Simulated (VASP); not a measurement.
# SrClF (P4/nmm) in VASP: density of states with PBE

Aim: the density of states of SrClF with PBE.

All numbers are computed with VASP 6.6.1; they aren't measurements. Logs are shortened: lines on timing, memory, paths and dates and some standing lists are left out, and cuts for length are marked.

**1. The crystal as given**

The structure is tetragonal, space group P4/nmm (No. 129). Conventional cell: a = 4.164 Å, b = 4.164 Å, c = 7.022 Å, α = 90.00°, β = 90.00°, γ = 90.00°. Around Sr (site symmetry 4mm) lie 4 F at 2.52 Å. Around F (site symmetry -4m2) lie 4 Sr at 2.52 Å. Cl (site symmetry 4mm) has 5 Sr at 3.10 to 3.14 Å and 4 F at 3.26 Å and 4 Cl at 3.56 Å as nearest neighbours.

**2. Density of states, PBE**

POSCAR

```
SrClF
1.0
    4.1640910000      0.0000000000      0.0000000000
    0.0000000000      4.1640910000      0.0000000000
    0.0000000000      0.0000000000      7.0223050000
Sr F Cl
2 2 2
Direct
    0.2500000000      0.2500000000      0.2015000000
    0.7500000000      0.7500000000      0.7985000000
    0.7500000000      0.2500000000      0.0000000000
    0.2500000000      0.7500000000      0.0000000000
    0.2500000000      0.2500000000      0.6429000000
    0.7500000000      0.7500000000      0.3571000000
```

INCAR.step1

```
PREC = Accurate
ENCUT = 520
EDIFF = 1E-6
ISMEAR = -1
SIGMA = 0.1
LREAL = False
LASPH = True
NELM = 100
ALGO = Fast
ISIF = 2
LWAVE = False
LCHARG = True
GGA = PE
NBANDS = 33
```

KPOINTS.step1

```
Automatic mesh
0
Gamma
  6 6 4
```

INCAR.step2

```
PREC = Accurate
ENCUT = 520
EDIFF = 1E-6
ISMEAR = -5
SIGMA = 0.1
LREAL = False
LASPH = True
NELM = 100
ALGO = Fast
ISIF = 2
LWAVE = False
LCHARG = False
GGA = PE
LORBIT = 10
NBANDS = 33
NEDOS = 2001
ICHARG = 11
```

KPOINTS.step2

```
Automatic mesh
0
Gamma
  9 9 6
```

Potentials or basis: VASP PAW PBE potentials, release 64 (Sr_sv, F, Cl).

Started as:

```bash
> cat potpaw_PBE.64/Sr_sv/POTCAR potpaw_PBE.64/F/POTCAR potpaw_PBE.64/Cl/POTCAR > POTCAR
> cp INCAR.step1 INCAR
> cp KPOINTS.step1 KPOINTS
> mpirun -np 1 vasp_std > vasp.out
> cp INCAR.step2 INCAR
> cp KPOINTS.step2 KPOINTS
> mpirun -np 1 vasp_std > vasp.out
```

OUTCAR:

```text
PREC = Accurate
   ENCUT = 520
   EDIFF = 1E-6
   ISMEAR = -5
   LREAL = False
   LASPH = True
   NELM = 100
   ISIF = 2
   GGA = PE
   LORBIT = 10
   ICHARG = 11

 ion  position               nearest neighbor table
   1  0.250  0.250  0.202-   3 2.52   4 2.52   4 2.52   3 2.52   5 3.10   6 3.14   6 3.14   6 3.14
                             6 3.14   2 4.08   2 4.08   2 4.08   2 4.08   2 5.12   2 5.12   2 5.12
   2  0.750  0.750  0.798-   3 2.52   4 2.52   3 2.52   4 2.52   6 3.10   5 3.14   5 3.14   5 3.14
                             5 3.14   1 4.08   1 4.08   1 4.08   1 4.08   1 5.12   1 5.12   1 5.12
   3  0.750  0.250  0.000-   1 2.52   2 2.52   2 2.52   1 2.52
   4  0.250  0.750  0.000-   1 2.52   2 2.52   1 2.52   2 2.52
   5  0.250  0.250  0.643-   1 3.10   2 3.14   2 3.14   2 3.14   2 3.14
   6  0.750  0.750  0.357-   2 3.10   1 3.14   1 3.14   1 3.14   1 3.14

  LATTYP: Found a simple tetragonal cell.
 ALAT       =     4.1640910000
 C/A-ratio  =     1.6863956623

  Lattice vectors:

 A1 = (   4.1640910000,   0.0000000000,   0.0000000000)
 A2 = (   0.0000000000,   4.1640910000,   0.0000000000)
 A3 = (   0.0000000000,   0.0000000000,   7.0223050000)

Analysis of symmetry for initial positions (statically):
=====================================================================
 Subroutine PRICEL returns:
 Original cell was already a primitive cell.

 Routine SETGRP: Setting up the symmetry group for a
 simple tetragonal supercell.

 Subroutine GETGRP returns: Found 16 space group operations
 (whereof  4 operations were pure point group operations)
 out of a pool of 16 trial point group operations.

The static configuration has the point symmetry C_2h.
 The point group associated with its full space group is D_4h.

Analysis of symmetry for dynamics (positions and initial velocities):
=====================================================================
 Subroutine PRICEL returns:
 Original cell was already a primitive cell.

 Routine SETGRP: Setting up the symmetry group for a
 simple tetragonal supercell.

 Subroutine GETGRP returns: Found 16 space group operations
 (whereof  4 operations were pure point group operations)
 out of a pool of 16 trial point group operations.

The dynamic configuration has the point symmetry C_2h.
 The point group associated with its full space group is D_4h.

 Subroutine INISYM returns: Found 16 space group operations
 (whereof  4 operations are pure point group operations),
 and found     1 'primitive' translations

----------------------------------------------------------------------------------------

                                     Primitive cell

  volume of cell :     121.7643

  direct lattice vectors                    reciprocal lattice vectors
     4.164091000  0.000000000  0.000000000     0.240148450  0.000000000  0.000000000
     0.000000000  4.164091000  0.000000000     0.000000000  0.240148450  0.000000000
     0.000000000  0.000000000  7.022305000     0.000000000  0.000000000  0.142403385

  length of vectors
     4.164091000  4.164091000  7.022305000     0.240148450  0.240148450  0.142403385

  position of ions in fractional coordinates (direct lattice)
     0.250000000  0.250000000  0.201500000
     0.750000000  0.750000000  0.798500000
     0.750000000  0.250000000  0.000000000
     0.250000000  0.750000000  0.000000000
     0.250000000  0.250000000  0.642900000
     0.750000000  0.750000000  0.357100000

  ion indices of the primitive-cell ions
   primitive index   ion index
                 1           1
                 2           2
                 3           3
                 4           4
                 5           5
                 6           6

----------------------------------------------------------------------------------------

 KPOINTS: Automatic mesh

Automatic generation of k-mesh.
 Grid dimensions read from file:
 generate k-points for:    9    9    6

 Generating k-lattice:

  Cartesian coordinates                     Fractional coordinates (reciprocal lattice)
     0.026683161  0.000000000  0.000000000     0.111111111  0.000000000  0.000000000
     0.000000000  0.026683161  0.000000000     0.000000000  0.111111111  0.000000000
     0.000000000  0.000000000  0.023733897     0.000000000  0.000000000  0.166666667

  Length of vectors
     0.026683161  0.026683161  0.023733897

  Shift w.r.t. Gamma in fractional coordinates (k-lattice)
     0.000000000  0.000000000  0.000000000

 TETIRR: Found    723 inequivalent tetrahedra from     2916

 Subroutine IBZKPT returns following result:
 ===========================================

 Found     60 irreducible k-points:

 Following reciprocal coordinates:
            Coordinates               Weight
  0.000000  0.000000  0.000000      1.000000
  0.111111  0.000000  0.000000      4.000000
  0.222222  0.000000  0.000000      4.000000
  0.333333  0.000000  0.000000      4.000000
  0.444444  0.000000  0.000000      4.000000
  0.111111  0.111111  0.000000      4.000000
[... 16 lines left out ...]
  0.333333  0.111111  0.166667     16.000000
  0.444444  0.111111  0.166667     16.000000
 [... further k-points ...]
   k-points           NKPTS =     60   k-points in BZ     NKDIM =     60   number of bands    NBANDS=     33
   number of dos      NEDOS =   2001   number of ions     NIONS =      6
   total plane-waves  NPLWV =  55296
   dimension x,y,z NGX =    32 NGY =   32 NGZ =   54
   dimension x,y,z NGXF=    64 NGYF=   64 NGZF=  108
   ions per type =               2   2   2
   NGX,Y,Z   is equivalent  to a cutoff of  12.78, 12.78, 12.78 a.u.
   NGXF,Y,Z  is equivalent  to a cutoff of  25.55, 25.55, 25.57 a.u.
 SYSTEM =  unknown system
   PREC   = accura    normal or accurate (medium, high low for compatibility)
   ISTART =      0    job   : 0-new  1-cont  2-samecut
   ICHARG =     11    charge: 1-file 2-atom 10-const
   ISPIN  =      1    spin polarized calculation?
   LNONCOLLINEAR =      F non collinear calculations
   LSORBIT =      F    spin-orbit coupling
   LASPH  =      T    aspherical Exc in radial PAW
   ENCUT  =  520.0 eV  38.22 Ry    6.18 a.u.   7.74  7.74 13.06*2*pi/ulx,y,z
   NELM   =    100;   NELMIN=  2; NELMDL=  0     # of ELM steps
   EDIFF  = 0.1E-05   stopping-criterion for ELM
   LREAL  =      F    real-space projection
[... 7 lines left out ...]
   TEBEG  =    0.0;   TEEND  =   0.0 temperature during run
   PSTRESS=    0.0 pullay stress
   NELECT =      48.0000    total number of electrons
   NUPDOWN=      -1.0000    fix difference up-down
   EMIN   =  10.00;   EMAX   =-10.00  energy-range for DOS
   EFERMI =   0.00;   METHOD = LEGACY
   ISMEAR =    -5;   SIGMA  =   0.10  broadening in eV -4-tet -1-fermi 0-gaus
   EFERMI_NEDOS =   21; number of points for ismear=-14 and -15
   IALGO  =     68    algorithm
   IMIX   =      4    mixing-type and parameters
     AMIX     =   0.40;   BMIX     =  1.00
     AMIX_MAG =   1.60;   BMIX_MAG =  1.00
  volume/ion in A,a.u.               =      20.29       136.95
  Fermi-wavevector in a.u.,A,eV,Ry     =   1.200370  2.268371 19.604480  1.440889
  Thomas-Fermi vector in A             =   2.336208
   LORBIT       =     10    0 simple, 1 ext, 2 COOP (PROOUT), +10 PAW based schemes
   GGA     = PE    functional components
   LHFCALC =     F    Hartree Fock is set to
   AEXX    =    0.0000 exact exchange contribution
   IVDW    =     0    specifies the selected vdW correction
   LEPSILON=     F    determine dielectric tensor
   LRPA    =     F    only Hartree local field effects (RPA)
 non-spin polarized calculation
 RMM-DIIS sequential band-by-band and
 Fermi weights with tetrahedron method with Bloechl corrections
  energy-cutoff  :      520.00
  volume of cell :      121.76
 maximum number of plane-waves:      3298
 NGX is ok and might be reduce to    32

 number of electron      47.9999998 magnetization

 Free energy of the ion-electron system (eV)
  ---------------------------------------------------
  ext. energy  EPLUGINS =         0.00000000
  ---------------------------------------------------
  free energy    TOTEN  =       -30.03578642 eV

  energy without entropy =      -30.03578642  energy(sigma->0) =      -30.03578642

 E-fermi :   0.2521     XC(G=0):  -9.2183

 val. band max:        0.2439485864   @ k =   0.0000   0.0000   0.0000
 cond. band min:       6.1758461394   @ k =   0.0000   0.0000   0.0000
 fundamental gap:      5.9318975531
 Fermi energy:         0.2520907367

 k-point     1 :       0.0000    0.0000    0.0000
  band No.  band energies     occupation
      1     -31.7831      2.00000
      2     -31.7459      2.00000
      3     -20.5670      2.00000
      4     -20.2152      2.00000
      5     -13.8097      2.00000
      6     -13.8097      2.00000
[... 25 lines left out ...]
     32       8.9805      0.00000
     33       9.9662      0.00000

 k-point     2 :       0.1111    0.0000    0.0000
  band No.  band energies     occupation
      1     -31.7806      2.00000
      2     -31.7457      2.00000
      3     -20.5626      2.00000
      4     -20.2325      2.00000
      5     -13.8675      2.00000
      6     -13.8331      2.00000
[... 25 lines left out ...]
     32       8.8126      0.00000
     33       9.8349      0.00000
[... 754 lines left out ...]
     32       8.9910      0.00000
     33       9.2641      0.00000

 k-point    24 :       0.4444    0.1111    0.1667
  band No.  band energies     occupation
      1     -31.7545      2.00000
      2     -31.7485      2.00000
      3     -20.4781      2.00000
      4     -20.4217      2.00000
      5     -13.9515      2.00000
      6     -13.9065      2.00000
[... 25 lines left out ...]
     32       8.9573      0.00000
     33       9.5845      0.00000

 [... further k-points ...]

------------------------ aborting loop because EDIFF is reached ----------------------------------------

  FORCE on cell =-STRESS in cart. coord.  units (eV):
  Direction    XX          YY          ZZ          XY          YZ          ZX
  --------------------------------------------------------------------------------------
  -------------------------------------------------------------------------------------
  Total        0.2561432      0.2561432      0.3256967     -0.0000000      0.0000000     -0.0000000
  in kB        3.3703362      3.3703362      4.2855232     -0.0000000      0.0000000     -0.0000000
  external PRESSURE =       3.6753985 kB  Pullay stress =       0.0000000 kB

 VOLUME and BASIS-vectors are now :
 -----------------------------------------------------------------------------
  energy-cutoff  :      520.00
  volume of cell :      121.76
      direct lattice vectors                 reciprocal lattice vectors
     4.164091000  0.000000000  0.000000000     0.240148450  0.000000000  0.000000000
     0.000000000  4.164091000  0.000000000     0.000000000  0.240148450  0.000000000
     0.000000000  0.000000000  7.022305000     0.000000000  0.000000000  0.142403385

 POSITION                                       TOTAL-FORCE (eV/Angst)
 -----------------------------------------------------------------------------------
      1.04102      1.04102      1.41499        -0.000000      0.000000     -0.011957
      3.12307      3.12307      5.60731        -0.000000     -0.000000      0.011957
      3.12307      1.04102      0.00000         0.000000      0.000000      0.000000
      1.04102      3.12307      0.00000         0.000000     -0.000000     -0.000000
      1.04102      1.04102      4.51464        -0.000000     -0.000000      0.011747
      3.12307      3.12307      2.50767        -0.000000     -0.000000     -0.011747
 -----------------------------------------------------------------------------------
    total drift:                                0.000000     -0.000000     -0.000000

  FREE ENERGIE OF THE ION-ELECTRON SYSTEM (eV)
  ---------------------------------------------------
  free  energy   TOTEN  =       -30.0357864248 eV

  energy  without entropy=      -30.0357864248  energy(sigma->0) =      -30.03578642

 total charge

# of ion       s       p       d       tot
------------------------------------------
    1        1.995   5.785   0.161   7.941
    2        1.995   5.785   0.161   7.941
    3        1.734   4.375   0.000   6.109
    4        1.734   4.375   0.000   6.109
    5        1.591   3.580   0.000   5.171
    6        1.591   3.580   0.000   5.171
--------------------------------------------------
tot         10.640  27.479   0.322  38.441
```

It took 3.7 min on 1 thread of Intel Xeon Platinum 8488C (Sapphire Rapids), shared host; peak memory 0.35 GiB.

What came out:

```yaml
Valence_electrons_inside_the_program's_atomic_spheres: Sr 7.94; F 6.11; Cl 5.17
```

States per cell in windows of 0.5 eV (zero at the valence-band top; states under -8 eV left out):
| from (eV) | total | F3_p | F4_p | Cl5_p | Cl6_p | Sr1_d | Sr2_d |
| --- | --- | --- | --- | --- | --- | --- | --- |
| -8.0 | 0.00 | 0.00 | 0.00 | 0.00 | 0.00 | 0.00 | 0.00 |
| -7.5 | 0.00 | 0.00 | 0.00 | 0.00 | 0.00 | 0.00 | 0.00 |
| -7.0 | 0.00 | 0.00 | 0.00 | 0.00 | 0.00 | 0.00 | 0.00 |
| -6.5 | 0.00 | 0.00 | 0.00 | 0.00 | 0.00 | 0.00 | 0.00 |
| -6.0 | 0.00 | 0.00 | 0.00 | 0.00 | 0.00 | 0.00 | 0.00 |
| -5.5 | 0.00 | 0.00 | 0.00 | 0.00 | 0.00 | 0.00 | 0.00 |
| -5.0 | 0.00 | 0.00 | 0.00 | 0.00 | 0.00 | 0.00 | 0.00 |
| -4.5 | 0.00 | 0.00 | 0.00 | 0.00 | 0.00 | 0.00 | 0.00 |
| -4.0 | 0.00 | 0.00 | 0.00 | 0.00 | 0.00 | 0.00 | 0.00 |
| -3.5 | 0.02 | 0.01 | 0.01 | 0.00 | 0.00 | 0.00 | 0.00 |
| -3.0 | 4.37 | 1.29 | 1.29 | 0.12 | 0.12 | 0.04 | 0.04 |
| -2.5 | 4.60 | 1.49 | 1.49 | 0.10 | 0.10 | 0.04 | 0.04 |
| -2.0 | 3.35 | 1.01 | 1.01 | 0.19 | 0.19 | 0.02 | 0.02 |
| -1.5 | 3.22 | 0.22 | 0.22 | 0.74 | 0.74 | 0.01 | 0.01 |
| -1.0 | 2.94 | 0.09 | 0.09 | 0.83 | 0.83 | 0.01 | 0.01 |
| -0.5 | 5.43 | 0.14 | 0.14 | 1.66 | 1.66 | 0.03 | 0.03 |
| 0.0 | 0.00 | 0.00 | 0.00 | 0.00 | 0.00 | 0.00 | 0.00 |
| 0.5 | 0.00 | 0.00 | 0.00 | 0.00 | 0.00 | 0.00 | 0.00 |
| 1.0 | 0.00 | 0.00 | 0.00 | 0.00 | 0.00 | 0.00 | 0.00 |
| 1.5 | 0.00 | 0.00 | 0.00 | 0.00 | 0.00 | 0.00 | 0.00 |
| 2.0 | 0.00 | 0.00 | 0.00 | 0.00 | 0.00 | 0.00 | 0.00 |
| 2.5 | 0.00 | 0.00 | 0.00 | 0.00 | 0.00 | 0.00 | 0.00 |
| 3.0 | 0.00 | 0.00 | 0.00 | 0.00 | 0.00 | 0.00 | 0.00 |
| 3.5 | 0.00 | 0.00 | 0.00 | 0.00 | 0.00 | 0.00 | 0.00 |
| 4.0 | 0.00 | 0.00 | 0.00 | 0.00 | 0.00 | 0.00 | 0.00 |
| 4.5 | 0.00 | 0.00 | 0.00 | 0.00 | 0.00 | 0.00 | 0.00 |
| 5.0 | 0.00 | 0.00 | 0.00 | 0.00 | 0.00 | 0.00 | 0.00 |
| 5.5 | 0.00 | 0.00 | 0.00 | 0.00 | 0.00 | 0.00 | 0.00 |
| 6.0 | 0.14 | 0.00 | 0.00 | 0.00 | 0.00 | 0.01 | 0.01 |
| 6.5 | 0.43 | 0.00 | 0.00 | 0.01 | 0.01 | 0.04 | 0.04 |
| 7.0 | 2.22 | 0.02 | 0.02 | 0.02 | 0.02 | 0.31 | 0.31 |
| 7.5 | 3.29 | 0.05 | 0.05 | 0.03 | 0.03 | 0.59 | 0.59 |
